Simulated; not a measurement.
Input and command of a calculation (plane waves; scalar-relativistic PAW potentials unless the input names others):

```yaml
crystal:
  lattice:
    - [2.7235, 0.0, 0.0]
    - [0.0, 2.7235, 0.0]
    - [0.0, 0.0, 3.72]
  atoms:
    - { symbol: Fe, position: [0.0, 0.0, 0.0], spin: 3.62 }
    - { symbol: Pt, position: [0.5, 0.5, 0.5], spin: 0.43 }
basis:
  ecutwfc: 500
kpoints:
  mp_grid: { grid: [14, 14, 10] }
hamiltonian:
  xc: r2scan
scf:
  occupations: { method: gaussian, width: 0.1 }
  max_iter: 75
output:
  forces: true
  eigenvalues: true
  stress: true
magnetization:
  spin_polarized: true
relax:
  adjacent_minimum: "off"
  f_tol: 0.02
  max_steps: 70
  cell: { stress_tol: 0.1 }
total_charge: 0.5
```

```bash
dft run input.yaml --threads 2 --pin off --max-ram 5120MiB --backend cpu --events-out ev --progress --plain --runs-dir out
```

Abridged log:
```
Basis set: ecut = 500 eV, 681 PW (Γ), exchange–correlation on 80×80×120 points (64 copies of the dense FFT grid, shifted against one another)
Bands: 23, of which v1, the nominal top of the filled ones, is band 17 counted from 1 (16 counted from 0)
Symmetry: 16 space group operations
k-points: 216 of 1960
SCF iter   1: F=—  HF=-17032.935478 eV  |F-HF|=—  |Δ(HF+E_count)|=         —  Δρ=6.58e-2 (↑6.58e-2 ↓2.54e-2) dr2=1.28e0  dr2_τ=6.95e-3  dr2_m=2.21e-1  M=3.811 μB ∫|m|=3.875 μB  β_m=1.00  ethr=3.10e-3  ⟨swp⟩=5.1  Hψ=38190  notcnv=0
Mixer restart at iter 1: flushing history
SCF iter   2: F=—  HF=-17033.240005 eV  |F-HF|=—  |Δ(HF+E_count)|=   3.05e-1  Δρ=2.29e-2 (↑2.23e-2 ↓2.29e-2) dr2=4.42e-1  dr2_τ=8.08e-3  dr2_m=4.38e-3  M=3.760 μB ∫|m|=3.942 μB  β_m=1.00  ethr=3.10e-3  ⟨swp⟩=2.3  Hψ=18731  notcnv=0  defer=607  κ⁻¹=1.0e0(r=1)
SCF iter   3: F=—  HF=-17033.470056 eV  |F-HF|=—  |Δ(HF+E_count)|=   2.30e-1  Δρ=9.53e-3 (↑9.53e-3 ↓9.46e-3) dr2=2.75e-2  dr2_τ=2.61e-3  dr2_m=1.08e-3  M=3.790 μB ∫|m|=4.043 μB  β_m=1.00  ethr=1.32e-3  ⟨swp⟩=2.8  Hψ=15789  notcnv=0  defer=608  κ⁻¹=1.7e-1(r=2)
SCF iter   4: F=—  HF=-17033.502795 eV  |F-HF|=—  |Δ(HF+E_count)|=         —  Δρ=7.45e-3 (↑6.24e-3 ↓7.45e-3) dr2=1.35e-2  dr2_τ=5.63e-4  dr2_m=1.44e-3  M=3.835 μB ∫|m|=4.088 μB  β_m=1.00  ethr=8.20e-5  ⟨swp⟩=2.0  Hψ=20492  notcnv=0  defer=609
Mixer restart at iter 4: flushing history
SCF iter   5: F=—  HF=-17033.523231 eV  |F-HF|=—  |Δ(HF+E_count)|=   2.04e-2  Δρ=5.18e-3 (↑4.48e-3 ↓5.18e-3) dr2=7.52e-3  dr2_τ=3.06e-4  dr2_m=1.87e-4  M=3.843 μB ∫|m|=4.105 μB  β_m=1.00  ethr=4.04e-5  ⟨swp⟩=2.1  Hψ=14308  notcnv=0  defer=609  κ⁻¹=1.0e0(r=1)
SCF iter   6: F=—  HF=-17033.551305 eV  |F-HF|=—  |Δ(HF+E_count)|=   2.81e-2  Δρ=1.84e-3 (↑1.81e-3 ↓1.84e-3) dr2=1.24e-3  dr2_τ=3.01e-5  dr2_m=2.71e-5  M=3.851 μB ∫|m|=4.127 μB  β_m=1.00  ethr=2.24e-5  ⟨swp⟩=2.0  Hψ=18759  notcnv=0  defer=609  κ⁻¹=7.0e-2(r=2)
SCF iter   7: F=—  HF=-17033.556984 eV  |F-HF|=—  |Δ(HF+E_count)|=   5.68e-3  Δρ=1.07e-3 (↑7.93e-4 ↓1.07e-3) dr2=3.37e-4  dr2_τ=2.74e-6  dr2_m=8.35e-6  M=3.855 μB ∫|m|=4.134 μB  β_m=1.00  ethr=3.69e-6  ⟨swp⟩=2.0  Hψ=18425  notcnv=0  defer=609  κ⁻¹=1.2e-2(r=3)
SCF iter   8: F=—  HF=-17033.557237 eV  |F-HF|=—  |Δ(HF+E_count)|=   2.53e-4  Δρ=8.22e-4 (↑5.48e-4 ↓8.22e-4) dr2=1.26e-4  dr2_τ=2.03e-6  dr2_m=6.21e-6  M=3.856 μB ∫|m|=4.134 μB  β_m=1.00  ethr=1.01e-6  ⟨swp⟩=1.9  Hψ=12387  notcnv=0  defer=608  κ⁻¹=8.4e-3(r=4)
   ...
SCF iter   6: F=—  HF=-17032.999217 eV  |F-HF|=—  |Δ(HF+E_count)|=   2.31e-6  Δρ=1.30e-5 (↑1.14e-5 ↓1.30e-5) dr2=4.98e-8  dr2_τ=1.56e-8  dr2_m=4.80e-9  M=4.059 μB ∫|m|=4.331 μB  β_m=1.00  ethr=4.47e-10  ⟨swp⟩=2.0  Hψ=16483  notcnv=0  κ⁻¹=1.6e-4(r=5)
SCF iter   7: F=—  HF=-17032.999218 eV  |F-HF|=—  |Δ(HF+E_count)|=   1.39e-6  Δρ=5.16e-6 (↑4.23e-6 ↓5.16e-6) dr2=9.16e-9  dr2_τ=9.33e-10  dr2_m=1.76e-9  M=4.059 μB ∫|m|=4.331 μB  β_m=1.00  ethr=1.49e-10  ⟨swp⟩=2.0  Hψ=16817  notcnv=0  κ⁻¹=4.3e-5(r=6)
SCF iter   8: F=—  HF=-17032.999219 eV  |F-HF|=—  |Δ(HF+E_count)|=   2.10e-7  Δρ=3.32e-6 (↑1.59e-6 ↓3.32e-6) dr2=4.29e-9  dr2_τ=3.06e-11  dr2_m=5.79e-10  M=4.060 μB ∫|m|=4.331 μB  β_m=1.00  ethr=2.73e-11  ⟨swp⟩=2.0  Hψ=16763  notcnv=0  κ⁻¹=1.5e-5(r=7)
SCF iter   9: F=—  HF=-17032.999219 eV  |F-HF|=—  |Δ(HF+E_count)|=   5.73e-8  Δρ=2.28e-6 (↑1.35e-6 ↓2.28e-6) dr2=1.56e-9  dr2_τ=3.96e-11  dr2_m=1.91e-10  M=4.060 μB ∫|m|=4.331 μB  β_m=1.00  ethr=1.28e-11  ⟨swp⟩=2.0  Hψ=16536  notcnv=0  κ⁻¹=6.8e-6(r=8)
SCF iter  10: F=—  HF=-17032.999219 eV  |F-HF|=—  |Δ(HF+E_count)|=   2.34e-8  Δρ=1.03e-6 (↑7.49e-7 ↓1.03e-6) dr2=3.42e-10  dr2_τ=1.08e-11  dr2_m=1.81e-11  M=4.060 μB ∫|m|=4.331 μB  β_m=1.00  ethr=4.67e-12  ⟨swp⟩=2.0  Hψ=16834  notcnv=0  κ⁻¹=6.9e-6(r=8)
SCF iter  11: F=—  HF=-17032.999219 eV  |F-HF|=—  |Δ(HF+E_count)|=   2.52e-9  Δρ=2.79e-7 (↑2.09e-7 ↓2.79e-7) dr2=1.42e-11  dr2_τ=1.65e-12  dr2_m=3.40e-12  M=4.060 μB ∫|m|=4.331 μB  β_m=1.00  ethr=1.02e-12  ⟨swp⟩=2.1  Hψ=16900  notcnv=0  κ⁻¹=1.7e-6(r=8)
SCF iter  12: F=—  HF=-17032.999219 eV  |F-HF|=—  |Δ(HF+E_count)|=  4.07e-10  Δρ=1.42e-7 (↑1.08e-7 ↓1.42e-7) dr2=3.66e-12  dr2_τ=4.73e-13  dr2_m=6.55e-13  M=4.060 μB ∫|m|=4.331 μB  β_m=1.00  ethr=1.00e-12  ⟨swp⟩=2.2  Hψ=14149  notcnv=0  κ⁻¹=5.0e-6(r=8)
SCF iter  13: F=-17032.999219 eV  HF=-17032.999219 eV  |F-HF|=3.64e-12  |Δ(HF+E_count)|=  6.91e-11  Δρ=1.67e-7 (↑8.38e-8 ↓1.67e-7) dr2=2.07e-11  dr2_τ=2.91e-13  dr2_m=8.79e-13  M=4.060 μB ∫|m|=4.331 μB  ethr=1.00e-12  ⟨swp⟩=2.8  Hψ=30109  notcnv=0
SCF 6 converged in 13 iterations: F = -17032.999219 eV  dr2 = 2.07e-11
SCF converged after 13 iterations
Stability not checked: this state was not tested for a lower state beside it, because the mixer in use, unlike msr1, does not test its closes by its own steps (another_mixer; see scf.mixing.algorithm and scf.lower_state_search)
Magnetization: 4.0596 μB (18.7798 up, 14.7202 down)
Absolute magnetization: 4.3323 μB (∫|ρ↑−ρ↓|, with the PAW one-centre terms)
Spin contamination: 0.1347 ħ² per cell (⟨S²⟩ above its minimum at these occupations)
Per-site moments (μB) at R_I (Å): [(3.61715249, 1.10988601), (0.54822310, 1.10988601)]
Free energy (F): -17032.999219 eV
Harris-Foulkes:  -17032.999219 eV  (|F-HF|=3.64e-12)
Internal energy: -17032.993296 eV  (E = F + TS)
E sigma→0 (E₀):  -17032.996257 eV
Entropy (-TS):   -0.005923 eV (-2.962 meV/atom)
Fermi energy:    19.241649 eV
--- Forces (eV/Å), atoms counted from 1 ---
  atom   1  Fe     0.00000000     0.00000000     0.00000000
  atom   2  Pt     0.00000000     0.00000000     0.00000000
--- Stress (GPa, compression-positive) ---
        0.058179       0.000000       0.000000
        0.000000       0.058179       0.000000
        0.000000       0.000000      -0.001324
  P = ⅓ Tr σ = 0.0383 GPa (0.383 kbar)
--- Relaxed structure (5 steps of the walk, 5 accepted, 1 SCFs on fresh bases) ---
  F+E_penalty+E_count = -17032.99921875 eV   max|allowed force component| = 3.639e-29 eV/Å   (the final SCF, on the basis selected at the relaxed cell)
  cell:  # Å, volume = 28.9476 Å³
    - [2.84818052, 0.0, 0.0]
    - [0.0, 2.84818052, 0.0]
    - [0.0, 0.0, 3.56843864]
  atoms:
    - { symbol: Fe, position: [0.0, 0.0, 0.0] }
    - { symbol: Pt, position: [0.5, 0.5, 0.5] }
```

What is wrong with this input?

The fault is a net charge on a solid that should be neutral, 0.5 electrons a cell too few, offset by a uniform background, so that energy and pressure hang on that convention (total_charge: not typed → 0.5, the first being the value of the sound run). Setting it back cures it. The run converged all the same, with a total energy on another zero, a relaxed volume of 14.47 Å³/atom, pressure 0.04 GPa (with the neutralising background of the charged cell), largest force 0.000 eV/Å, no gap on the mesh, so convergence alone doesn't show that an input is right. A reference run from the same start on usual settings converged, and the end of its own relaxation has a relaxed volume of 13.92 Å³/atom, pressure 0.01 GPa, largest force 0.000 eV/Å, no gap on the mesh.

The run took 45 s on 2 threads of AMD EPYC 9R45 96-Core Processor (Zen 5) (shared host), peak memory 0.79 GiB.